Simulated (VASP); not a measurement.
# TlCl (Fm-3m) in VASP: further runs

The runs below take TlCl through relaxation of cell and atoms, single point, with LDA.

All numbers are computed with VASP 6.6.1; they aren't measurements. Logs are shortened: lines on timing, memory, paths and dates and some standing lists are left out, and cuts for length are marked.

### 1 The crystal as given

The structure is cubic, space group Fm-3m (No. 225). Conventional cell: a = 6.197 Å, b = 6.197 Å, c = 6.197 Å, α = 90.00°, β = 90.00°, γ = 90.00°. Tl (site symmetry m-3m) has 6 Cl at 3.10 Å as nearest neighbours. Cl (site symmetry m-3m) is surrounded by 6 Tl at 3.10 Å.

The cell comes from a database or a generator and needn't be the stable form of this composition.

### 2 Relaxation of cell and atoms, LDA

INCAR reads:

```
SYSTEM = TlCl
PREC = Accurate
ENCUT = 600
EDIFF = 1E-6
ISMEAR = 0
SIGMA = 0.02
LREAL = .False.
LASPH = .True.
NELM = 100
ALGO = Normal
ISIF = 3
LWAVE = .False.
LCHARG = .False.
IBRION = 2
NSW = 100
EDIFFG = -0.005
```

KPOINTS reads:

```
Automatic mesh
0
Gamma
  8 8 8
  0 0 0
```

POSCAR reads:

```
TlCl
1.0
    0.0000000000      3.0984315837      3.0984315837
    3.0984315837      0.0000000000      3.0984315837
    3.0984315837      3.0984315837      0.0000000000
Tl Cl
1 1
Direct
    0.0000000000      0.0000000000      0.0000000000
    0.5000000000      0.5000000000      0.5000000000
```

Potentials or basis: VASP PAW LDA potentials, release 64 (Tl_d, Cl).

On the command line:

```sh
$ cat potpaw_LDA.64/Tl_d/POTCAR potpaw_LDA.64/Cl/POTCAR > POTCAR
$ mpirun -np 1 vasp_std > vasp.out
```

OUTCAR:

```text
SYSTEM = TlCl
   PREC = Accurate
   ENCUT = 600
   EDIFF = 1E-6
   ISMEAR = 0
   LREAL = .False.
   LASPH = .True.
   NELM = 100
   ISIF = 3
   IBRION = 2
   NSW = 100
   EDIFFG = -0.005

 ion  position               nearest neighbor table
   1  0.000  0.000  0.000-   2 3.10   2 3.10   2 3.10   2 3.10   2 3.10   2 3.10
   2  0.500  0.500  0.500-   1 3.10   1 3.10   1 3.10   1 3.10   1 3.10   1 3.10

  LATTYP: Found a face centered cubic cell.
 ALAT       =     6.1968631674

  Lattice vectors:

 A1 = (   0.0000000000,   3.0984315837,   3.0984315837)
 A2 = (   3.0984315837,   0.0000000000,   3.0984315837)
 A3 = (   3.0984315837,   3.0984315837,   0.0000000000)

Analysis of symmetry for initial positions (statically):
=====================================================================
 Subroutine PRICEL returns:
 Original cell was already a primitive cell.

 Routine SETGRP: Setting up the symmetry group for a
 face centered cubic supercell.

 Subroutine GETGRP returns: Found 48 space group operations
 (whereof 48 operations were pure point group operations)
 out of a pool of 48 trial point group operations.

The static configuration has the point symmetry O_h .

Analysis of symmetry for dynamics (positions and initial velocities):
=====================================================================
 Subroutine PRICEL returns:
 Original cell was already a primitive cell.

 Routine SETGRP: Setting up the symmetry group for a
 face centered cubic supercell.

 Subroutine GETGRP returns: Found 48 space group operations
 (whereof 48 operations were pure point group operations)
 out of a pool of 48 trial point group operations.

The dynamic configuration has the point symmetry O_h .

 Subroutine INISYM returns: Found 48 space group operations
 (whereof 48 operations are pure point group operations),
 and found     1 'primitive' translations

----------------------------------------------------------------------------------------

                                     Primitive cell

  volume of cell :      59.4916

  direct lattice vectors                    reciprocal lattice vectors
     0.000000000  3.098431584  3.098431584    -0.161371967  0.161371967  0.161371967
     3.098431584  0.000000000  3.098431584     0.161371967 -0.161371967  0.161371967
     3.098431584  3.098431584  0.000000000     0.161371967  0.161371967 -0.161371967

  length of vectors
     4.381843968  4.381843968  4.381843968     0.279504446  0.279504446  0.279504446

[... 144 lines left out ...]
  energy-cutoff  :      600.00
  volume of cell :       59.49
      direct lattice vectors                 reciprocal lattice vectors
     0.000000000  3.098431584  3.098431584    -0.161371967  0.161371967  0.161371967
     3.098431584  0.000000000  3.098431584     0.161371967 -0.161371967  0.161371967
     3.098431584  3.098431584  0.000000000     0.161371967  0.161371967 -0.161371967

 POSITION                                       TOTAL-FORCE (eV/Angst)
 -----------------------------------------------------------------------------------
      0.00000      0.00000      0.00000         0.000000      0.000000      0.000000
      3.09843      3.09843      3.09843        -0.000000     -0.000000     -0.000000
 -----------------------------------------------------------------------------------
    total drift:                                0.000000      0.000000      0.000000

  FREE ENERGIE OF THE ION-ELECTRON SYSTEM (eV)
  ---------------------------------------------------
  free  energy   TOTEN  =        -6.9558864580 eV

  energy  without entropy=       -6.9558864580  energy(sigma->0) =       -6.95588646

--------------------------------------- Ionic step        2  -------------------------------------------

 number of electron      20.0000003 magnetization

 Free energy of the ion-electron system (eV)
  ---------------------------------------------------
  ext. energy  EPLUGINS =         0.00000000
  ---------------------------------------------------
  free energy    TOTEN  =        -6.95590570 eV

  energy without entropy =       -6.95590570  energy(sigma->0) =       -6.95590570

 E-fermi :   2.7261     XC(G=0):  -9.2011

 val. band max:        2.6378376455   @ k =   0.5000   0.0000   0.0000
 cond. band min:       4.3422145628   @ k =   0.5000   0.0000   0.0000
 fundamental gap:      1.7043769173
 Fermi energy:         2.7261240507

 k-point     1 :       0.0000    0.0000    0.0000
  band No.  band energies     occupation
      1     -11.8843      2.00000
      2      -7.4205      2.00000
      3      -7.4205      2.00000
      4      -7.4205      2.00000
      5      -7.4051      2.00000
      6      -7.4051      2.00000
      7      -1.8049      2.00000
      8       0.1549      2.00000
      9       0.1549      2.00000
     10       0.1549      2.00000
     11       9.5942      0.00000
     12       9.5942      0.00000
     13       9.5942      0.00000
     14      11.0871      0.00000
[... 377 lines left out ...]
      1     -11.6295      2.00000
      2      -7.4519      2.00000
      3      -7.4143      2.00000
      4      -7.4112      2.00000
      5      -7.3496      2.00000
      6      -7.3336      2.00000
      7      -2.8686      2.00000
      8      -0.3377      2.00000
      9       0.0235      2.00000
     10       1.8286      2.00000
     11       5.4062      0.00000
     12       7.2894      0.00000
     13       7.3891      0.00000
     14      12.1790      0.00000

 [... further k-points ...]
[... 5 lines left out ...]
  --------------------------------------------------------------------------------------
  -------------------------------------------------------------------------------------
  Total        0.0041388      0.0041388      0.0041388      0.0000000     -0.0000000      0.0000000
  in kB        0.1113106      0.1113106      0.1113106      0.0000000     -0.0000000      0.0000000
  external PRESSURE =       0.1113106 kB  Pullay stress =       0.0000000 kB

 VOLUME and BASIS-vectors are now :
 -----------------------------------------------------------------------------
  energy-cutoff  :      600.00
  volume of cell :       59.57
      direct lattice vectors                 reciprocal lattice vectors
     0.000000000  3.099851023  3.099851023    -0.161298074  0.161298074  0.161298074
     3.099851023 -0.000000000  3.099851023     0.161298074 -0.161298074  0.161298074
     3.099851023  3.099851023  0.000000000     0.161298074  0.161298074 -0.161298074

 POSITION                                       TOTAL-FORCE (eV/Angst)
 -----------------------------------------------------------------------------------
      0.00000      3.09985      3.09985         0.000000      0.000000      0.000000
      3.09985      3.09985      3.09985        -0.000000     -0.000000     -0.000000
 -----------------------------------------------------------------------------------
    total drift:                               -0.000000     -0.000000      0.000000

  FREE ENERGIE OF THE ION-ELECTRON SYSTEM (eV)
  ---------------------------------------------------
  free  energy   TOTEN  =        -6.9559056968 eV

  energy  without entropy=       -6.9559056968  energy(sigma->0) =       -6.95590570

 reached required accuracy - stopping structural energy minimisation
```

OSZICAR:

```text
N       E                     dE             d eps       ncg     rms          rms(c)
DAV:   1     0.108997265320E+03    0.10900E+03   -0.10833E+04   828   0.140E+03
DAV:   2    -0.265287693725E+01   -0.11165E+03   -0.10885E+03  1064   0.268E+02
DAV:   3    -0.718681018181E+01   -0.45339E+01   -0.45275E+01   854   0.503E+01
DAV:   4    -0.722657026651E+01   -0.39760E-01   -0.39757E-01  1034   0.545E+00
DAV:   5    -0.722711930910E+01   -0.54904E-03   -0.54904E-03   920   0.614E-01    0.424E+00
DAV:   6    -0.697126002021E+01    0.25586E+00   -0.61397E-01   866   0.450E+00    0.265E+00
DAV:   7    -0.695805496014E+01    0.13205E-01   -0.93198E-02   842   0.157E+00    0.130E+00
DAV:   8    -0.695615207196E+01    0.19029E-02   -0.12277E-02   872   0.845E-01    0.151E-01
DAV:   9    -0.695582723730E+01    0.32483E-03   -0.17836E-03   920   0.255E-01    0.672E-02
DAV:  10    -0.695589076728E+01   -0.63530E-04   -0.17397E-04   890   0.818E-02    0.149E-02
DAV:  11    -0.695588717554E+01    0.35917E-05   -0.59973E-05   878   0.419E-02    0.111E-02
DAV:  12    -0.695588645796E+01    0.71758E-06   -0.58171E-06   914   0.195E-02
   1 F= -.69558865E+01 E0= -.69558865E+01  d E =-.695589E+01
       N       E                     dE             d eps       ncg     rms          rms(c)
DAV:   1    -0.695627865716E+01   -0.39148E-03   -0.70815E-03   824   0.741E-01    0.114E-01
DAV:   2    -0.695594889520E+01    0.32976E-03   -0.73081E-04   824   0.217E-01    0.349E-02
DAV:   3    -0.695590733059E+01    0.41565E-04   -0.15526E-04   836   0.106E-01    0.274E-02
DAV:   4    -0.695590585771E+01    0.14729E-05   -0.55128E-06   830   0.191E-02    0.770E-03
DAV:   5    -0.695590569677E+01    0.16093E-06   -0.99720E-07   436   0.654E-03
   2 F= -.69559057E+01 E0= -.69559057E+01  d E =-.192388E-04
```

It took 62 s on 1 thread of AMD EPYC 7R43 (Zen 3), shared host; peak memory 0.15 GiB.

Results:

- Free energy: -6.9559 eV
- Relaxed volume: 29.79 Å³/atom
- Relaxed cell: a = 4.384 Å, b = 4.384 Å, c = 4.384 Å, α = 60.00°, β = 60.00°, γ = 60.00°
- Space group after relaxing (to 0.05 Å): Fm-3m (No. 225)
- Energy gained by relaxing: 0.0 meV/atom
- Ionic steps: 2
- Pressure after relaxing: 0.0 GPa
- Band gap on the k mesh: 1.70 eV, direct

Final structure:
```yaml
crystal:
  lattice:
    - [0.00000, 3.09985, 3.09985]
    - [3.09985, 0.00000, 3.09985]
    - [3.09985, 3.09985, 0.00000]
  atoms:
    - { symbol: Tl, position: [0.00000, 0.00000, 0.00000] }
    - { symbol: Cl, position: [0.50000, 0.50000, 0.50000] }
```

Levels at points of the mesh, in eV from the valence-band top:
```
           k point  band 8  band 9  band 10  band 11  band 12  band 13
(0.00, 0.00, 0.00)   -2.48   -2.48    -2.48     6.96     6.96     6.96
(0.50, 0.00, 0.00)   -2.23   -2.23     0.00     1.70     4.31     4.31
(0.50, 0.50, 0.00)   -3.92   -3.06    -3.06     4.83     5.76     6.21
```

Caveat: spin-orbit coupling is left out, which as a rule narrows the gap of such compounds by several tenths of an eV. A k mesh can miss the band edges.

### 3 Single point, LDA

This run uses another cell than the first one, of 33.37 Å³/atom, 1.122 times its volume.

INCAR reads:

```
PREC = Accurate ; ENCUT = 520
EDIFF = 1E-6 ; ISMEAR = 0
SIGMA = 0.1 ; LREAL = F
LASPH = T ; NELM = 60
ALGO = Normal ; ISIF = 2
LWAVE = F ; LCHARG = F
NBANDS = 17
```

KPOINTS reads:

```
regular mesh
0
Gamma
  6 6 6
```

POSCAR reads:

```
TlCl
1.0
    0.0000000000      3.2195507644      3.2195507644
    3.2195507644      0.0000000000      3.2195507644
    3.2195507644      3.2195507644      0.0000000000
Tl Cl
1 1
Direct
    0.0000000000      0.0000000000      0.0000000000
    0.5000000000      0.5000000000      0.5000000000
```

Potentials or basis: VASP PAW LDA potentials, release 64 (Tl_d, Cl).

On the command line:

```sh
$ cat potpaw_LDA.64/Tl_d/POTCAR potpaw_LDA.64/Cl/POTCAR > POTCAR
$ mpirun -np 1 vasp_std > vasp.out
```

Run time: 28 s. Hardware: 1 thread of AMD EPYC 7R43 (Zen 3), shared host; peak memory 0.14 GiB.

The run converged. Its results:

```yaml
Free_energy: -6.8940 eV
Pressure: -2.5 GPa
Band_gap_on_the_k_mesh: 2.14 eV, direct
```

Levels at points of the mesh, in eV from the valence-band top:
```
           k point  band 6  band 7  band 8  band 9  band 10  band 11  band 12  band 13  band 14  band 15
(0.00, 0.00, 0.00)   -9.75   -4.14   -1.83   -1.83    -1.83     6.74     6.74     6.74     8.72     8.72
(0.50, 0.00, 0.00)   -9.72   -5.11   -1.66   -1.66     0.00     2.14     4.58     4.58     9.07    11.35
(0.50, 0.50, 0.00)   -9.63   -3.63   -3.12   -2.31    -2.31     4.80     6.05     6.05     6.21    11.32
```

Caveat: spin-orbit coupling is left out, which as a rule narrows the gap of such compounds by several tenths of an eV.
